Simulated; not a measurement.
Computed with DFT PBE, scalar-relativistic, plane waves, PAW. All cells share a 420 eV cutoff and Γ-centred k meshes spaced at most about 0.3 Å⁻¹ (2π included). No spin polarisation.

Each guess is relaxed in cell and atoms at zero pressure, on a coarse mesh first where it starts far from rest and then on a converged one. The steps can't lower the symmetry of the start, but it can rise. Energies are static (0 K, no zero-point motion).

Two unrelaxed guesses for KCl:

A.

```xyz
2
Lattice="0.0000 3.3518 3.3518 3.3518 0.0000 3.3518 3.3518 3.3518 0.0000" Properties=species:S:1:pos:R:3 pbc="T T T"
K     5.0277    5.0277    5.0277
Cl    3.3518    3.3518    3.3518
```

B.

```xyz
4
Lattice="5.4134 0.0000 0.0000 0.0000 5.4134 0.0000 0.0000 0.0000 7.6557" Properties=species:S:1:pos:R:3 pbc="T T T"
K     0.0000    2.7067    0.0000
K     2.7067    0.0000    3.8278
Cl    2.7067    2.7067    1.9139
Cl    2.7067    2.7067    5.7417
```

**Question.** Do they relax into the same structure? If not, which is lower?

**Answer.** No. A ends lower, by 62 meV/atom. A: F-43m at 37.7 Å³/atom → F-43m (zinc blende type) at 44.2 Å³/atom; B: P4_2/mmc at 56.1 Å³/atom → P4_2/mmc at 42.7 Å³/atom. Counting Cl atoms around K (those within 1.25 times the shortest such distance or 1.15 times the sum of covalent radii), the end of A and the end of B both have K 4. End of A. Conventional cell: a = 7.070 Å. Around K lie 4 Cl at 3.06 Å; Cl has 4 K at 3.06 Å. End of B. Conventional cell: a = 4.543 Å, c = 8.272 Å. K has 4 Cl at 3.07 Å; Cl has 4 K at 3.07 Å.

Shaken at random and relaxed again, the end of A came back. Shaken at random and relaxed again, the end of B falls into a cell with space group R3m (No. 160), 128 meV/atom lower, so it is a saddle point or a shallow minimum. Neither end is the lowest form computed: that has the rock salt type, space group Fm-3m (No. 225), is reached from a cell as deposited in COD and lies 95 meV/atom below the better end. Some types were kept out of the candidates beforehand, so the set may lack a known form.
